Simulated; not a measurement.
# NaCuO2, settings compared

Input:

```yaml
crystal:
  lattice:
    - [6.34758083, 0.0, 0.0]
    - [0.0, 2.74583442, 0.0]
    - [3.12004106, 0.0, -5.24078189]
  atoms:
    - { symbol: Na, position: [0.0, 0.5, 0.5] }
    - { symbol: Na, position: [0.5, 0.0, 0.5] }
    - { symbol: O, position: [0.3334, 0.0, 0.2227] }
    - { symbol: O, position: [0.8334, 0.5, 0.2227] }
    - { symbol: O, position: [0.1666, 0.5, 0.7773] }
    - { symbol: O, position: [0.6666, 0.0, 0.7773] }
    - { symbol: Cu, position: [0.0, 0.0, 0.0] }
    - { symbol: Cu, position: [0.5, 0.5, 0.0] }
kpoints:
  mp_grid: { grid: [4, 7, 4], shift: [0, 0, 0] }
magnetization:
  spin_polarized: true
scf:
  occupations: { method: fermi_dirac }
hamiltonian:
  pseudopotentials: { kind: paw }
  xc: r2scan
basis:
  ecutwfc: 500
output:
  forces: true
  stress: true
  eigenvalues: true
```

The command:

```bash
dft run input.yaml --threads 1 --pin off --max-ram 2560MiB --backend cpu --events-out ev --progress --plain --runs-dir out
```

Origin of the cell: a database entry, scaled a little.

The smearing width isn't typed, so it takes its default of 0.1 eV.

Output of this run (shortened):

```
band count auto-derived: 49 (N_el = 80.0; filled up to band 40; 48 by the electrons, moments and atoms)
Pseudopotentials: kind: paw
Pseudopotential: Na, paw, valence charge 9, recommended cutoff 500 eV (meta_gga), Na.paw
Pseudopotential: O, paw, valence charge 6, recommended cutoff 500 eV (meta_gga), O.paw
Pseudopotential: Cu, paw, valence charge 19, recommended cutoff 500 eV (meta_gga), Cu.paw
Functional definition: r2SCAN
  exchange = r2scan_x(k0 = k0, k1 = k1, a1 = a1)
  correlation = r2scan_c
Crystal: 8 atoms, lattice volume = 91.344 Å³
Basis set: ecut = 500 eV, 2285 PW (Γ), exchange–correlation on 192×96×180 points (64 copies of the dense FFT grid, shifted against one another)
Bands: 49, of which v1, the nominal top of the filled ones, is band 40 counted from 1 (39 counted from 0)
[… 12 lines left out …]
Initial density: superposition of atomic densities (chi_scale 0.1, normalization cell, long waves kept (reshape's long-wave potential 0.05 eV rms))
Functional: x = r2scan, c = r2scan; τ floored in thin density (d = 2e-4 eV/Å³)
SCF iter   1: F=—  HF=-18514.032026 eV  Δρ=5.16e-2  dr2=7.52e0  dr2_τ=5.67e-2  dr2_m=0.00e0  M=0.000 μB ∫|m|=0.000 μB  defer=16
SCF iter   2: F=—  HF=-18513.428496 eV  Δρ=3.06e-2  dr2=2.49e0  dr2_τ=3.19e-2  dr2_m=0.00e0  M=0.000 μB ∫|m|=0.000 μB  defer=77
SCF iter   3: F=—  HF=-18513.267390 eV  Δρ=3.01e-2  dr2=2.78e0  dr2_τ=1.58e-2  dr2_m=0.00e0  M=0.000 μB ∫|m|=0.000 μB  defer=77
SCF iter   4: F=—  HF=-18509.311085 eV  Δρ=8.91e-2  dr2=7.75e-1  dr2_τ=1.29e-1  dr2_m=5.37e0  M=3.890 μB ∫|m|=3.891 μB  defer=74
SCF iter   5: F=—  HF=-18511.844918 eV  Δρ=4.39e-2  dr2=1.32e-1  dr2_τ=4.71e-2  dr2_m=1.53e0  M=1.174 μB ∫|m|=1.573 μB  defer=140
[… 6 lines left out …]
SCF iter  12: F=—  HF=-18512.883352 eV  Δρ=8.94e-4  dr2=1.91e-3  dr2_τ=8.41e-6  dr2_m=0.00e0  M=0.000 μB ∫|m|=0.000 μB  defer=48  recentre
SCF iter  13: F=—  HF=-18512.882979 eV  Δρ=7.96e-5  dr2=1.50e-5  dr2_τ=1.19e-7  dr2_m=0.00e0  M=0.000 μB ∫|m|=0.000 μB  defer=48
SCF iter  14: F=—  HF=-18512.882973 eV  Δρ=1.03e-5  dr2=3.91e-7  dr2_τ=7.55e-9  dr2_m=0.00e0  M=0.000 μB ∫|m|=0.000 μB  defer=48
SCF iter  15: F=—  HF=-18512.882973 eV  Δρ=9.10e-6  dr2=2.33e-7  dr2_τ=8.42e-10  dr2_m=0.00e0  M=0.000 μB ∫|m|=0.000 μB  defer=48
SCF iter  16: F=-18512.882973 eV  HF=-18512.882973 eV  Δρ=1.12e-6  dr2=4.11e-9  dr2_τ=4.43e-11  dr2_m=0.00e0  M=0.000 μB ∫|m|=0.000 μB
SCF 1 converged in 16 iterations: F = -18512.882973 eV  dr2 = 4.11e-9
SCF converged after 16 iterations
Magnetization: 0.0000 μB (40.0000 up, 40.0000 down)
Absolute magnetization: 0.0000 μB (∫|ρ↑−ρ↓|)
Spin contamination: 0.0000 ħ² per cell (⟨S²⟩ above its minimum at these occupations)
Per-site moments (μB) at R_I (Å): [(0.0, 0.972847), (0.0, 0.972847), (0.0, 0.758216), (0.0, 0.758216), (0.0, 0.758216), (0.0, 0.758216), (0.0, 0.758216), (0.0, 0.758216)]
Free energy (F): -18512.882973 eV
Harris-Foulkes:  -18512.882973 eV  (|F-HF|=1.53e-10)
Internal energy: -18512.878291 eV  (E = F + TS)
E sigma→0 (E₀):  -18512.880632 eV
Entropy (-TS):   -0.004682 eV (-0.585 meV/atom)
Fermi energy:    6.943396 eV
--- Per-component energies (eV) ---
  E_band       = -1554.586621
  E_kinetic    = 1536.106861
  E_local      = -14593.066702  (includes V_loc(G=0)·N_el)
  E_nonlocal   = 1187.223151
  E_hartree    = 6112.362179
  E_xc         = -535.434934
  E_vxc        = -783.569542  (∫ρ·V_xc dr)
  E_paw        = -4502.742107  (= ΣΔE_a)
  E_vpaw       = -1181.091825  (= ΣTr[D̂ρ^β])
  E_aug_tail   = 0.004095  (compensation charges beyond the density's cutoff)
  E_vtau       = 55.078278  (kinetic-family band-sum trace: ∫τ·v_τ [+ j·A + Jᵃ·Aᵃ] dr)
  E_ewald      = -7716.548319
  E_core_change = -0.782514  (= ΣΔE_core)
  E_smearing   = -0.004682  (= −TS)
[… 6 lines left out …]
  atom   4  O      0.090968     0.000000     0.098162
  atom   5  O     -0.090968    -0.000000    -0.098162
  atom   6  O     -0.090968    -0.000000    -0.098162
  atom   7  Cu    -0.000000     0.000000    -0.000000
  atom   8  Cu    -0.000000    -0.000000    -0.000000
  max |Σ_I F_I| component: 4.16e-17 eV/Å
--- Stress (GPa, compression-positive) ---
       -0.566683      -0.000000      -0.650405
       -0.000000      -2.505391      -0.000000
       -0.650426      -0.000000      -2.311179
  P = ⅓ Tr σ = -1.7944 GPa (-17.944 kbar)
```

The same input was run again with these changes:

1. `scf.lower_state_search` default → "off"; `basis.ecutrho_ratio` default → 6; `scf.n_extra_bands` default → 32
2. `kpoints.mp_grid.grid` [4, 7, 4] → [3, 5, 3]; `scf.lower_state_search` default → "off"
3. `hamiltonian.dispersion` default → d3bjatm; `kpoints.mp_grid.grid` [4, 7, 4] → [6, 10, 6]
4. `crystal.lattice` scaled; `scf.max_iter` default → 80

| run | end | SCF iterations | P (GPa) | max force component (eV/Å) | moment (μB) | ΔE(σ→0) (meV/atom) |
| --- | --- | --- | --- | --- | --- | --- |
| base | converged | 16 | -1.79 | 0.098 | 0.00 | 0 |
| 1 | converged | 15 | -1.79 | 0.098 | 0.00 | 0.00 |
| 2 | converged | 18 | -1.80 | 0.100 | 0.00 | 1.46 |
| 3 | converged | 16 | -2.81 | 0.097 | 0.00 | – |
| 4 | input refused | 0 | – | – | – | – |

Energies are compared only where functional, datasets, charge and starting cell are the same.

Caveats of the base run: spin is on but no moment was typed.

Time of the base run: 53 s on 1 thread of Arm Neoverse V2, on a shared host, peak memory 0.77 GiB, from the program's own first density.
